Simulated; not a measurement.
**Response of RbScS2 to small distortions**

```yaml
crystal:
  lattice:
    - [1.91495, 1.10560, 7.55200]
    - [-1.91495, 1.10560, 7.55200]
    - [0.00000, -2.21119, 7.55200]
  atoms:
    - { symbol: Rb, position: [0.00000, 0.00000, 0.00000] }
    - { symbol: Sc, position: [0.50000, 0.50000, 0.50000] }
    - { symbol: S, position: [0.22811, 0.22811, 0.22811] }
    - { symbol: S, position: [0.77189, 0.77189, 0.77189] }
```

Atom numbers follow the list: Rb1, Sc2, S3, S4.

The structure is an experimental refinement, used without relaxation.

All numbers below come from an electronic-structure code, DFT, PBE, PAW with the program's default frozen-core files, scalar-relativistic.

Settings: a Γ-centred 9×9×9 k mesh, Fermi–Dirac smearing of 0.01 eV, cutoff 420 eV, no spin polarisation.

The unchanged cell is at 1.40 GPa, so energy changes include a term −P ΔV where the volume moves.

Semilocal functionals give too small gaps.

x, y and z are the Cartesian axes of the cell as listed; fractional coordinates follow a strain, and an engineering shear is twice the off-diagonal strain component.

Vzz stands for the principal value of largest size of the field-gradient tensor, whatever its axis.

Spin–orbit coupling is left out, which moves gradients at and beside heavy atoms by some per cent and at worst by a factor of two.

**Question.** With this change (equal xy, yz and zx engineering shear strains of -4 %), what becomes of the energy and stress and forces and field gradients and gap?

**Answer.** Energy change +19.5 meV/atom; stress change (xx, yy, zz, yz, xz, xy) 1.12, -0.13, 0.60, 1.92, 2.59, 2.07 GPa, compression positive; change of the force on S3 (0.231, 0.204, 0.043) eV/Å; Vzz in 10²¹ V/m²: Rb1 -8.76 → -9.26 (η = 0.21), Sc2 0.59 → -3.41 (η = 0.20), S3 -0.38 → -2.01 (η = 0.17); gap on the k mesh 1.76 → 1.64 eV.

With x and y strained by -2 %, z held: energy change +17.6 meV/atom; stress change (xx, yy, zz, yz, xz, xy) 3.08, 3.08, 1.73, 0.00, 0.00, 0.00 GPa, compression positive; change of the force on S4 (0.000, 0.000, -0.203) eV/Å; Vzz in 10²¹ V/m²: Rb1 -8.76 → -9.65 (η = 0.00), Sc2 0.59 → 0.36 (η = 0.00), S3 -0.38 → -0.05 (η = 0.00); gap on the k mesh 1.76 → 1.65 eV.

With atom 2 (Sc) moved by (0.0289, 0.0289, 0.0289) Å: energy change +2.0 meV/atom; stress change (xx, yy, zz, yz, xz, xy) 0.08, 0.02, 0.02, 0.03, 0.06, 0.04 GPa, compression positive; change of the force on Sc2 (-0.115, -0.114, -0.332) eV/Å; Vzz in 10²¹ V/m²: Rb1 -8.76 → -8.77 (η = 0.00), Sc2 0.59 → 0.60 (η = 0.09), S3 -0.38 → -0.59 (η = 0.31), S4 -0.38 → -0.31 (η = 0.67); gap on the k mesh 1.76 → 1.75 eV.

**Question.** What force constant does this one finite step give for Sc2 along its displacement (all its periodic images move with it)?

**Answer.** k = −ΔF·u/|u|² = 6.48 eV/Å², so the force pulls the atom back.

Run times: 4 timed runs behind this (inputs of 4 atoms) took 18 s to 3.2 min of wall time each, on one thread of Arm Neoverse V1 (where recorded). Some hosts were shared with other jobs. The program was a development build.
